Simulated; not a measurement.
A generator proposed this cell of CdO₂.

```
CELL_PARAMETERS angstrom
4.58810 0.00000 0.00000
0.00000 4.82341 0.00000
0.00000 0.00000 4.28148
ATOMIC_POSITIONS crystal
Cd 0.00000 0.56505 0.94864
Cd 0.50000 0.43495 0.44864
O 0.82428 0.16618 0.29478
O 0.67572 0.83382 0.79478
O 0.32428 0.83382 0.79478
O 0.17572 0.16618 0.29478
```

Theory: DFT PBE, scalar-relativistic, plane waves, PAW. Plane waves to 420 eV, a k mesh through Γ of 4×4×4 on the computed 6-atom cell and Gaussian smearing (0.10 eV); no spin polarisation.

Energies over the elements count from the elements' standard structures at the same level (O₂ as a molecule), with no fitted energy shifts.

Q: What does a single point on this coarse mesh give?

A: The pressure is -0.2 GPa (the mean over three directions, positive in compression), the largest force is 2.34 eV/Å, and the energy is +0.26 eV/atom against the elements. The shortest distance is 1.61 Å.

Q: How much does it gain on relaxing, and where does it end?

A: Relaxing gains about 0.62 eV/atom in 24 ionic steps and ends at −0.359 eV/atom on the finer mesh. The symmetry goes from Pmn2_1 (No. 31) to Immm (No. 71), and the primitive cell from 6 to 3 atoms. The volume per atom shrinks by 18.5 %, from 15.8 to 12.9 Å³. The shortest distance goes from 1.61 Å (O–O) to 1.51 Å (O–O). Conventional cell: a = 3.804 Å, b = 4.125 Å, c = 4.919 Å. Cd has 4 O at 2.31 Å and 4 O at 2.57 Å; O is surrounded by 1 O at 1.51 Å, 2 Cd at 2.31 Å and 2 Cd at 2.57 Å.

The last run used a 12×12×12 mesh for its 3-atom cell and Gaussian smearing of 0.01 eV. The relaxation can't lower the symmetry of the start. A structure relaxed within its symmetry needn't be a true minimum. Another cell of CdO2 relaxed alike, in Pa-3 (a Materials Project cell), lies 160 meV/atom lower, so this cell isn't the stable form at this level.

Wall times, where recorded: PBE single point (2 runs, 6 atoms), 7.9 to 47 s each; PBE cell relaxation (3 runs, 3 to 12 atoms), 44 s to 4.5 min each. They ran on one thread of AMD EPYC (Zen 3). Launch command: `dft run input.yaml --threads 1 --pin off --max-ram 2560MiB --backend cpu --events-out ev --progress --plain --runs-dir out`. Each time covers all that its run computed. The hosts were shared, so the times are rough. The program was a development build.
